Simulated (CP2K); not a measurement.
LiAg:

```xyz
2
Lattice="3.1680 0.0000 0.0000 0.0000 3.1680 0.0000 0.0000 0.0000 3.1680" Properties=species:S:1:pos:R:3 pbc="T T T"
Ag    1.5840    1.5840    1.5840
Li    0.0000    0.0000    0.0000
```

Base run:

| Item | Value |
| --- | --- |
| Program | CP2K 2026.2 |
| Functional | PBE |
| Potentials or basis | POTENTIAL_UZH Ag GTH-PBE-q11, Li GTH-PBE-q3; TZVP-MOLOPT-PBE-GTH basis |
| Density cutoff | 9184 eV |
| k mesh | 8 × 8 × 8 |
| Occupations | fermi-dirac, width 0.05 eV |
| Spin | no spin polarisation |

Its results: band gap on the k mesh none (metal or under the smearing width); pressure 0.3 GPa.

After a change of settings the same cell gave: band gap on the k mesh none (metal or under the smearing width); pressure -4.7 GPa. Which change was it?
A. functional from PBE to LDA
B. functional from PBE to TPSS
C. functional from PBE to PBEsol
D. functional from PBE to AM05

A.

LDA binds more tightly than PBE, so the same cell stands under less pressure.

Caveats: the basis of atomic orbitals isn't converged, which shifts pressures, moduli and gaps; the potentials were made for another functional, which shifts forces and pressure (some runs).

Cost: 8 timed runs behind this (inputs of 2 atoms) needed 44 to 97 s of wall time each (median 45 s), on one thread of Arm Neoverse V1 or Arm Neoverse V2. Among them: PBEsol single point, 44 s; PBE single point, 44 s; LDA single point, 45 s; AM05 single point, 45 s; TPSS single point, 97 s. This isn't a like-for-like benchmark. The hosts were shared with other jobs.
